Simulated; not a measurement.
The system is P.

```
CELL_PARAMETERS angstrom
1.72573 0.99635 3.12968
-1.72573 0.99635 3.12968
0.00000 -1.99270 3.12968
ATOMIC_POSITIONS crystal
P 0.77292 0.77292 0.77292
P 0.22708 0.22708 0.22708
```

This isn't the form of P at room conditions, which is orthorhombic.

Base run:

| Item | Value |
| --- | --- |
| Program | unnamed code |
| Functional | LDA |
| Potentials or basis | all-electron LAPW, scalar-relativistic |
| Cutoff | 221 eV |
| Density cutoff | 883 eV |
| Basis error allowed | 0.001 eV/atom |
| k mesh | 9 × 9 × 9 |
| Occupations | fermi-dirac, width 0.05 eV |
| Spin | no spin polarisation |

Its results: pressure -3.0 GPa; largest force 0.188 eV/Å.

**Question.** The run is repeated on the same cell with these changes: functional from LDA to r2SCAN. What comes out?

**Answer.** Pressure 0.7 GPa; largest force 0.027 eV/Å.

Not every run made on this cell is shown here.

Wall-clock times with 2 atoms in the input: LDA band structure, 8.6 s; r2SCAN band structure, 9.7 s. They ran on one thread of Arm Neoverse V2. The times give a sense of scale, and aren't a controlled comparison. The hosts were shared, and the program was a development build.
